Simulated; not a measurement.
The system is KFeF3.

```xyz
5
Lattice="4.1198 0.0000 0.0000 0.0000 4.1198 0.0000 0.0000 0.0000 4.1198" Properties=species:S:1:pos:R:3 pbc="T T T"
Fe    0.0000    0.0000    0.0000
K     2.0599    2.0599    2.0599
F     0.0000    0.0000    2.0599
F     0.0000    2.0599    0.0000
F     2.0599    0.0000    0.0000
```

```yaml
Program: an electronic-structure code
Task: relaxation of cell and atoms
Functional: LDA
Potentials_or_basis: built-in PAW
Cutoff: "420 eV (not typed: the program's choice for these potentials)"
k_mesh: 5 × 5 × 5
Occupations: fermi-dirac, width 0.05 eV
Spin: collinear spin, ferromagnetic start
Starting_moments: "[3.0, 0.0, 0.0, 0.0, 0.0] μB"
```

At the start: volume 13.98 Å³/atom.

Question: How do energy, volume and symmetry change on relaxing?

Answer: It ends after 7 steps and the volume is 12.83 Å³/atom (-8.2 %); space group Pm-3m (No. 221, to 0.05 Å); moment 4.00 μB per cell.

Step by step:
```
step  energy change (eV)  largest force (eV/Å)  volume (Å³)
   1              0.0000                0.0000        69.92
   2             -0.1216                0.0000        66.29
   3             -0.1452                0.0000        64.29
   4             -0.1443                0.0000        64.52
   5             -0.1280                0.0000        64.52
   6             -0.1303                0.0000        64.17
   7             -0.1288                0.0000        64.17
```

Final structure:
```cif
data_structure
_symmetry_space_group_name_H-M 'P 1'
_symmetry_Int_Tables_number 1
_cell_length_a 4.0035
_cell_length_b 4.0035
_cell_length_c 4.0035
_cell_angle_alpha 90.000
_cell_angle_beta 90.000
_cell_angle_gamma 90.000
_cell_volume 64.17
loop_
_atom_site_label
_atom_site_type_symbol
_atom_site_fract_x
_atom_site_fract_y
_atom_site_fract_z
_atom_site_occupancy
Fe1 Fe 0.00000 0.00000 0.00000 1
K1 K 0.50000 0.50000 0.50000 1
F1 F 0.00000 0.00000 0.50000 1
F2 F 0.00000 0.50000 0.00000 1
F3 F 0.50000 0.00000 0.00000 1
```

Caveat: the plane-wave basis is chosen anew once the cell has moved, so the energies of steps on either side of that aren't comparable; the pressure holds a Pulay correction of +0.8 GPa for the finite cutoff; a cell with one magnetic atom can't hold antiferromagnetic order, which such compounds often take; the PAW data sets come from PBE, with cores solved anew for the run's functional, which leaves a small shift of forces and pressure.

The LDA cell relaxation behind this (5 atoms in its input) took 14 s on 2 threads of Arm Neoverse V2, with a peak memory of 0.34 GiB. The command was `dft run input.yaml --threads 2 --pin off --max-ram 5632MiB --backend cpu --events-out ev --progress --plain --runs-dir out`. The host was shared, and the program was a development build.
